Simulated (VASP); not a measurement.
Write the native input for VASP 6.6.1 that does the following.

| Quantity | Value |
| --- | --- |
| Task | relaxation of the atoms |
| Functional | PBEsol |
| Potentials or basis | VASP PAW PBE potentials, release 64 (Ge_d, Se) |
| Cutoff | 520 eV |
| k mesh | 6 × 2 × 1 |
| Occupations | gaussian, width 0.05 eV |
| Spin | no spin polarisation |
| Dipole correction | yes |
| Further INCAR settings | ALGO = Normal; EDIFF = 1e-07; IBRION = 2; EDIFFG = -0.015; NSW = 100 |

The structure of GeSe lies in POSCAR:

```
GeSe
1.0
    4.3800000000      0.0000000000      0.0000000000
    0.0000000000     10.7900000000      0.0000000000
    0.0000000000      0.0000000000     17.9100000000
Ge Se
4 4
Direct
    0.8940000000      0.1210000000      0.4466778336
    0.6060000000      0.6210000000      0.4466778336
    0.3940000000      0.3790000000      0.5533221664
    0.1060000000      0.8790000000      0.5533221664
    0.4970000000      0.8520000000      0.4466778336
    0.0030000000      0.3520000000      0.4466778336
    0.9970000000      0.6480000000      0.5533221664
    0.5030000000      0.1480000000      0.5533221664
```

One way to write it, as run:

INCAR

```
SYSTEM = GeSe
PREC = Accurate
ENCUT = 520
EDIFF = 1E-7
ISMEAR = 0
SIGMA = 0.05
LREAL = .False.
LASPH = .True.
NELM = 100
ALGO = Normal
ISIF = 2
LWAVE = .False.
LCHARG = .False.
LDIPOL = .True.
IDIPOL = 3
DIPOL = 0.5 0.5 0.500
GGA = PS
IBRION = 2
NSW = 100
EDIFFG = -0.015
KPAR = 4
```

KPOINTS

```
regular mesh
0
Gamma
  6 2 1
  0 0 0
```

Potentials or basis: VASP PAW PBE potentials, release 64 (Ge_d, Se).

Run with:

```bash
$ cat potpaw_PBE.64/Ge_d/POTCAR potpaw_PBE.64/Se/POTCAR > POTCAR
$ mpirun -np 8 vasp_std > vasp.out
```

It gave:

```json
{
 "Energy gained by relaxing": "234.1 meV/atom",
 "Ionic steps": "34",
 "Largest force after relaxing": "0.011 eV/Å",
 "Band gap on the k mesh": "0.64 eV, indirect (least direct gap 0.85 eV)"
}
```

Caveat: the PAW data sets were made with another functional, which shifts forces and pressure a little; without dispersion, layers of such crystals drift apart on relaxing, which shifts levels and gaps.

Run time: 54 min on 8 MPI ranks on Intel(R) Xeon(R) Platinum 8488C (Sapphire Rapids), with other jobs on the host, peak memory 0.66 GiB a rank.
